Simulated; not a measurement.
# HgSe (F-43m): a series of runs

Aim: see how the results for HgSe move with the level of theory and the settings. Levels: LDA, PBE. Tasks: band structure, elastic constants, phonons.

All numbers are computed with an electronic-structure code; they aren't measurements. Logs are shortened: lines on timing, memory, paths and dates and some standing lists are left out, and cuts for length are marked.

### 1 Starting point

Symmetry: F-43m, No. 216, cubic system. The conventional cell has a = 6.078 Å, b = 6.078 Å, c = 6.078 Å, α = 90.00°, β = 90.00°, γ = 90.00°. Around Hg (site symmetry -43m) lie 4 Se at 2.63 Å. Se (site symmetry -43m) is surrounded by 4 Hg at 2.63 Å.

### 2 Band structure, LDA

input.yaml reads:

```yaml
crystal:
  lattice:
    - [0.0, 3.039, 3.039]
    - [3.039, 0.0, 3.039]
    - [3.039, 3.039, 0.0]
  atoms:
    - { symbol: Hg, position: [0.0, 0.0, 0.0] }
    - { symbol: Se, position: [0.75, 0.75, 0.75] }
hamiltonian:
  xc: lda
  pseudopotentials: { kind: paw }
kpoints:
  mp_grid: { grid: [8, 8, 8] }
  band_path:
    path:
      - [[0.0, 0.0, 0.0], [0.5, 0.0, 0.5], [0.5, 0.25, 0.75], [0.375, 0.375, 0.75], [0.0, 0.0, 0.0], [0.5, 0.5, 0.5], [0.625, 0.25, 0.625], [0.5, 0.25, 0.75], [0.5, 0.5, 0.5], [0.375, 0.375, 0.75]]
      - [[0.625, 0.25, 0.625], [0.5, 0.0, 0.5]]
    npoints: 14
scf:
  occupations: { method: fermi_dirac, width: 0.05 }
  n_extra_bands: 6
output:
  forces: true
  stress: true
  eigenvalues: true
  fatbands: true
```

Potentials or basis: built-in PAW.

Started as:

```sh
$ dft run input.yaml --threads 2 --pin off --max-ram 5632MiB --backend cpu --events-out ev --progress --plain --runs-dir out
```

Output:

```text
Warning: RAYON_NUM_THREADS=2 ignored (pool sized by the plan → 2); use --threads N
scf.n_extra_bands = 6 over 18 filled bands (N_el = 36.0): the run solves 24 bands
Engine: dft, x86_64-unknown-linux-gnu
Pseudopotentials: kind: paw
Pseudopotential: Hg, paw, valence charge 20, recommended cutoff 420 eV (normal), Hg.paw
Pseudopotential: Se, paw, valence charge 16, recommended cutoff 420 eV (normal), Se.paw
Functional definition: SPW92
  exchange = slater_x
  correlation = pw_c
Crystal: 2 atoms, lattice volume = 56.133 Å³
Basis set: ecut = 420 eV, 1067 PW (Γ)
Bands: 24, of which v1, the nominal top of the filled ones, is band 18 counted from 1 (17 counted from 0)
Symmetry: 24 space group operations
Space group: F-43m (ITA 216), of the structure as read, at distance tolerance 3.8e-5 Å
k-points: 29 of 512 (time reversal used)
Non-local potential: Hg, projectors of the file, l = 0: 3, l = 1: 2, l = 2: 2, l = 3: 1
Non-local potential: Se, projectors of the file, l = 0: 2, l = 1: 2, l = 2: 3, l = 3: 1
PAW form: soft (Blöchl's): semilocal exchange-correlation on the pseudo side does not see the compensation charge
PAW frozen core: Hg, regenerated for the run's functional, and the local potential with it (the file was generated under x = pbe(κ = 0.804, μ = 0.2195149727645171), c = pbe(β = 0.06672455060314922))
PAW frozen core: Se, regenerated for the run's functional, and the local potential with it (the file was generated under x = pbe(κ = 0.804, μ = 0.2195149727645171), c = pbe(β = 0.06672455060314922))
PAW one-centre angular grid: Hg, 590 points (default); XC on 64 Gauss nodes
PAW one-centre angular grid: Se, 590 points (default); XC on 64 Gauss nodes
Initial density: superposition of atomic densities (neutral atoms: chi_scale 0, normalization atom), corrected by the library's trained network
Initial wavefunctions: pseudopotential atomic-orbital guess
Functional: x = slater, c = lda
SCF iter   1: F=—  HF=-18906.060256 eV  |F-HF|=—  |Δ(HF+E_count)|=         —  Δρ=4.94e-3  dr2=1.19e-2  ethr=1.77e-3  ⟨swp⟩=6.0  Hψ=3135  notcnv=0
preconditioner: auto → none  [insulator: Δε(μ)=0.496 eV  Ē_g=12.847 eV  σ=0.050 eV  W_gap=0.74  n_scr=14 (ndim 8)  ℏωp=21.0 eV  f_vac=0.193  D(μ)=0.06/eV (n_scr^D=0)  ε∞_Penn≈3.7]
SCF iter   2: F=—  HF=-18906.057657 eV  |F-HF|=—  |Δ(HF+E_count)|=   2.60e-3  Δρ=2.26e-3  dr2=1.12e-3  ethr=3.29e-5  ⟨swp⟩=2.2  Hψ=1322  notcnv=0  defer=37
SCF iter   3: F=—  HF=-18906.057532 eV  |F-HF|=—  |Δ(HF+E_count)|=   1.25e-4  Δρ=8.26e-4  dr2=1.74e-4  ethr=3.10e-6  ⟨swp⟩=1.4  Hψ=801  notcnv=0  defer=37
SCF iter   4: F=—  HF=-18906.057514 eV  |F-HF|=—  |Δ(HF+E_count)|=   1.81e-5  Δρ=9.82e-5  dr2=6.81e-6  ethr=4.82e-7  ⟨swp⟩=1.1  Hψ=689  notcnv=0  defer=37
SCF iter   5: F=—  HF=-18906.057512 eV  |F-HF|=—  |Δ(HF+E_count)|=   1.76e-6  Δρ=2.18e-5  dr2=2.56e-7  ethr=1.89e-8  ⟨swp⟩=2.3  Hψ=1010  notcnv=0  defer=37
SCF iter   6: F=-18906.057512 eV  HF=-18906.057512 eV  |F-HF|=2.93e-9  |Δ(HF+E_count)|=   4.02e-8  Δρ=6.42e-6  dr2=1.27e-8  ethr=2.78e-10  ⟨swp⟩=7.8  Hψ=3122  notcnv=0
SCF 1 converged in 6 iterations: F = -18906.057512 eV  dr2 = 1.27e-8
NSCF: frozen V_eff on 142 k-points
SCF converged after 6 iterations
Free energy (F): -18906.057512 eV
Harris-Foulkes:  -18906.057512 eV  (|F-HF|=2.93e-9)
Internal energy: -18906.056914 eV  (E = F + TS)
E sigma→0 (E₀):  -18906.057213 eV
Entropy (-TS):   -0.000598 eV (-0.299 meV/atom)
Fermi energy:    8.619961 eV
--- Per-component energies (eV) ---
  E_band       = -884.712667
  E_kinetic    = 722.664792
  E_local      = -5791.247299  (includes V_loc(G=0)·N_el)
  E_nonlocal   = -507.983869
  E_hartree    = 2642.654925
  E_xc         = -322.037579
  E_vxc        = -359.848832  (∫ρ·V_xc dr)
  E_paw        = -11482.135321  (= ΣΔE_a)
  E_vpaw       = -233.608862  (= ΣTr[D̂ρ^β])
  E_aug_tail   = 0.000250  (compensation charges beyond the density's cutoff)
  E_ewald      = -4170.766268
  E_core_change = 2.793455  (= ΣΔE_core)
  E_smearing   = -0.000598  (= −TS)
  E_closure    = -0.000000  (closes the sum)
  Σ components = -18906.057512   (vs F -18906.057512, Δ=0.00e0)
--- Forces (eV/Å), atoms counted from 1 ---
  atom   1  Hg    -0.00000000    -0.00000000     0.00000000
  atom   2  Se     0.00000000    -0.00000000    -0.00000000
  max |Σ_I F_I| component: 1.85e-17 eV/Å
--- Stress (GPa, compression-positive) ---
       -0.407897      -0.000000      -0.000000
        0.000000      -0.407897       0.000000
       -0.000000       0.000000      -0.407897
  P = ⅓ Tr σ = -0.4079 GPa (-4.079 kbar)
--- Band table (eV; the first three rows and the last of 29) ---
  k-point 0: bands = ["-106.1059", "-54.4190", "-54.4190", "-54.4190", "-39.1549", "-39.1549", "-39.1549", "-39.1513", "-39.1513", "-4.9857", "1.3804", "1.3804", "1.3804", "2.1331", "2.1331", "7.4099", "8.5656", "8.5656", "8.5656", "13.9584", "13.9584", "13.9584", "16.7750", "19.9286"]
  k-point 1: bands = ["-106.1059", "-54.4191", "-54.4190", "-54.4190", "-39.1549", "-39.1549", "-39.1549", "-39.1513", "-39.1513", "-4.9180", "1.4052", "1.4112", "1.4112", "2.1304", "2.1304", "6.5934", "8.4040", "8.4040", "9.0834", "13.5730", "14.1770", "14.1770", "17.7970", "18.9400"]
  k-point 2: bands = ["-106.1059", "-54.4193", "-54.4191", "-54.4191", "-39.1550", "-39.1549", "-39.1549", "-39.1513", "-39.1513", "-4.7496", "1.4796", "1.4796", "1.5398", "2.1355", "2.1355", "5.2308", "8.0440", "8.0440", "9.4913", "13.7495", "14.5654", "14.5654", "17.8441", "18.6318"]
  k-point 28: bands = ["-106.1059", "-54.4194", "-54.4193", "-54.4192", "-39.1551", "-39.1550", "-39.1549", "-39.1513", "-39.1512", "-4.3356", "1.6711", "1.7803", "2.0429", "2.0753", "2.7475", "3.1914", "5.7665", "6.1053", "12.1097", "13.5423", "14.4837", "15.8267", "18.6228", "20.7446"]
```

Run time: 11 s. Hardware: 2 threads of Intel Xeon at 2.50GHz (Skylake/Cascade Lake), shared host; peak memory 0.39 GiB.

Results:

* Free energy: -18906.0575 eV
* Pressure: -0.4 GPa
* Band gap on the k mesh: none (metal or under the smearing width)

Levels at the corners of the path, in eV from the Fermi level:
| point | band 14 | band 15 | band 16 | band 17 | band 18 | band 19 | band 20 | band 21 | band 22 | band 23 |
| --- | --- | --- | --- | --- | --- | --- | --- | --- | --- | --- |
| Γ | -6.49 | -6.49 | -1.21 | -0.05 | -0.05 | -0.05 | 5.34 | 5.34 | 5.34 | 8.16 |
| X | -6.37 | -6.13 | -5.21 | -2.39 | -2.39 | 2.62 | 2.75 | 8.15 | 9.65 | 9.65 |
| W | -6.54 | -5.87 | -5.43 | -2.85 | -2.51 | 3.49 | 4.92 | 5.86 | 7.21 | 10.00 |
| K | -6.43 | -5.97 | -5.38 | -3.00 | -1.96 | 2.76 | 4.28 | 7.67 | 8.07 | 8.18 |
| Γ | -6.49 | -6.49 | -1.21 | -0.05 | -0.05 | -0.05 | 5.34 | 5.34 | 5.34 | 8.16 |
| L | -6.44 | -6.17 | -5.66 | -1.04 | -1.04 | 0.90 | 6.11 | 6.11 | 6.72 | 8.89 |
| U | -6.43 | -5.97 | -5.38 | -3.00 | -1.96 | 2.76 | 4.28 | 7.67 | 8.07 | 8.18 |
| W | -6.54 | -5.87 | -5.43 | -2.85 | -2.51 | 3.49 | 4.92 | 5.86 | 7.21 | 10.00 |
| L | -6.44 | -6.17 | -5.66 | -1.04 | -1.04 | 0.90 | 6.11 | 6.11 | 6.72 | 8.89 |
| K | -6.43 | -5.97 | -5.38 | -3.00 | -1.96 | 2.76 | 4.28 | 7.67 | 8.07 | 8.18 |
| U | -6.43 | -5.97 | -5.38 | -3.00 | -1.96 | 2.76 | 4.28 | 7.67 | 8.07 | 8.18 |
| X | -6.37 | -6.13 | -5.21 | -2.39 | -2.39 | 2.62 | 2.75 | 8.15 | 9.65 | 9.65 |

Caveat: spin-orbit coupling is left out, which moves the levels of the heavy elements; the PAW data sets come from PBE, with cores solved anew for the run's functional, which leaves a small shift of forces and pressure.

### 3 Elastic constants, PBE

input.yaml reads:

```yaml
crystal:
  lattice:
    - [0.0, 3.039, 3.039]
    - [3.039, 0.0, 3.039]
    - [3.039, 3.039, 0.0]
  atoms:
    - { symbol: Hg, position: [0.0, 0.0, 0.0] }
    - { symbol: Se, position: [0.75, 0.75, 0.75] }
hamiltonian:
  xc: pbe
  pseudopotentials: { kind: paw }
kpoints:
  mp_grid: { grid: [6, 6, 6] }
scf:
  occupations: { method: fermi_dirac, width: 0.05 }
output:
  forces: true
  stress: true
elastic:
  mode: relaxed_ion
  stencil: two_point
```

Potentials or basis: built-in PAW.

Started as:

```sh
$ dft run input.yaml --threads 2 --pin off --max-ram 5632MiB --backend cpu --events-out ev --progress --plain --runs-dir out
```

Output:

```text
Warning: RAYON_NUM_THREADS=2 ignored (pool sized by the plan → 2); use --threads N
Engine: dft, x86_64-unknown-linux-gnu
Pseudopotentials: kind: paw
Pseudopotential: Hg, paw, valence charge 20, recommended cutoff 420 eV (normal), Hg.paw
Pseudopotential: Se, paw, valence charge 16, recommended cutoff 420 eV (normal), Se.paw
Functional definition: PBE
  parameter kappa = 0.804
  parameter beta = 0.06672455060314922
  exchange = pbe_x(kappa = kappa, mu = beta*pi^2/3)
  correlation = pbe_c(beta = beta)
Crystal: 2 atoms, lattice volume = 56.133 Å³
Basis set: ecut = 420 eV, 1067 PW (Γ), exchange–correlation on 60×60×60 points (8 copies of the dense FFT grid, shifted against one another)
Bands: 22, of which v1, the nominal top of the filled ones, is band 18 counted from 1 (17 counted from 0)
Symmetry: 24 space group operations
[... 162 lines left out ...]
  strains applied: 11, 23; error gains: componentwise 1.00 (the most a stress slope's error grows in a printed constant), spectral 1.73 (1 for all six strains in a standard setting)
  C = ∂σ_k/∂η_j (tension-positive GPa; Voigt order 11 22 33 23 13 12):
        71.041     62.152     62.152     -0.000     -0.000     -0.000
        62.152     71.041     62.152     -0.000      0.000      0.000
        62.152     62.152     71.041     -0.000      0.000      0.000
         0.000     -0.000     -0.000     16.833      0.000     -0.000
        -0.000     -0.000     -0.000     -0.000     16.833     -0.000
         0.000     -0.000      0.000      0.000     -0.000     16.833
  reference stress σ⁰ (GPa):     -4.761     -4.761     -4.761     -0.000      0.000      0.000
  C* (energy form; C + prestress term) asymmetry max|C*_kj − C*_jk| = 1.421e-14 GPa — a small one proves nothing (zero by symmetry where the batch's group is 432, −43m or m−3m); a large one is finite-difference/SCF noise where every solve meets its electron count
  moduli (Voigt/Reuss/Hill, GPa): K = 65.12/65.12/65.12   G = 11.88/7.96/9.92   E = 28.32   ν = 0.428
  mechanically stable: yes (min eigenvalue of sym C = 8.89 GPa)
  strain η (Voigt 11):  stress-route row diagonal C_11 = 71.04 GPa, energy-path curvature d²(F+E_count+ΔE)/dδ²/Ω₀ = 71.02 GPa
         δ    σ_11 (GPa)             F (eV)   n_scf  n_hpsi   n_pw
    -2.000e-3      -4.9032      -19282.8787598       8   12059   1113   relax 0 steps, max|allowed force component| 2.95e-17 eV/Å
     2.000e-3      -4.6191      -19282.8854295       6   10311   1113   relax 0 steps, max|allowed force component| 9.71e-17 eV/Å
  strain η (Voigt 23):  stress-route row diagonal C_44 = 16.83 GPa, energy-path curvature d²(F+E_count+ΔE)/dδ²/Ω₀ = 19.22 GPa
         δ    σ_23 (GPa)             F (eV)   n_scf  n_hpsi   n_pw
    -2.000e-3      -0.0337      -19282.8821321       5   14755   1113   relax 3 steps, max|allowed force component| 7.38e-8 eV/Å
     2.000e-3       0.0337      -19282.8821321       4   11385   1113   relax 2 steps, max|allowed force component| 2.40e-7 eV/Å
```

elastic.tsv:

```text
[... 16 lines left out ...]
6	2.4258014780e-29	-2.1299786183e-29	5.6051938573e-45	1.5777218104e-30	-1.1100781422e-20	1.6832919677e1	2.3161111831e-17	2.3161111830e-17	2.3161111831e-17	1.5777218104e-30	-1.1100781422e-20	1.6832919677e1	-1.5391661340e-32	1.2310168014e-32	1.9259299444e-34	-1.5790297041e-50	2.9342003363e-22	-1.1538772490e-2
```

Run time: 33 s. Hardware: 2 threads of Intel Xeon at 2.50GHz (Skylake/Cascade Lake), shared host; peak memory 0.43 GiB.

What came out:

```
Free energy                     : -19282.8821 eV
Pressure                        : 4.8 GPa
Band gap on the k mesh          : none (metal or under the smearing width)
Elastic constants C11, C12, C44 : 71, 62, 17 GPa
Voigt bulk modulus              : 65 GPa
```

Levels at points of the mesh, in eV from the Fermi level:
```tsv
k point	band 15	band 16	band 17	band 18	band 19	band 20	band 21	band 22
(0.00, 0.00, 0.00)	-6.47	-0.97	-0.04	-0.04	-0.04	5.46	5.46	5.46
(0.00, 0.00, -0.50)	-6.15	-5.56	-1.01	-1.01	1.08	6.23	6.23	6.96
(0.00, -0.50, -0.50)	-6.10	-5.13	-2.35	-2.35	2.76	2.96	8.42	9.83
```

Elastic tensor in Voigt notation (GPa, in the Cartesian axes of the cell as first typed):
```
71 62 62  0  0  0
62 71 62  0  0  0
62 62 71  0  0  0
 0  0  0 17  0  0
 0  0  0  0 17  0
 0  0  0  0  0 17
```

Caveat: the cell is more than 3 GPa from zero pressure, which shifts response properties; elastic constants of metals need much finer meshes, so these are rough. Spin-orbit coupling is left out, which matters for the levels of Hg.

(Continued in part 2 of 2.)
